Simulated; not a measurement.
## Choice of functional: NbN

```xyz
2
Lattice="2.9400 0.0000 0.0000 -1.4700 2.5461 0.0000 0.0000 0.0000 2.7900" Properties=species:S:1:pos:R:3 pbc="T T T"
Nb    0.0000    0.0000    1.3950
N     1.4700    0.8487    0.0000
```

Atoms are numbered in the order listed.

The cell comes from COD entry 1539262, which wasn't checked; take it as a given geometry.

One fixed cell is solved with several functionals by all-electron LAPW, scalar-relativistically. A positive pressure means that the functional wants a larger cell.

Numerical set-up: a Γ-centred 16×16×15 k mesh, Fermi–Dirac smearing of 0.05 eV, basis error target 0.25 meV/atom, no spin polarisation.

```tsv
setting	P (GPa)	lowest level at Γ above −25 eV, from the valence-band top or, without a gap, the Fermi level (eV)
PBE	17.27	-16.99
LDA	2.23	-16.80
PBEsol	8.06	-16.94
r²SCAN	15.16	-17.98
```

Run times: 4 timed runs behind this (inputs of 2 atoms) took 35 to 85 s of wall time each, on one thread (processor not recorded). The program was a development build.
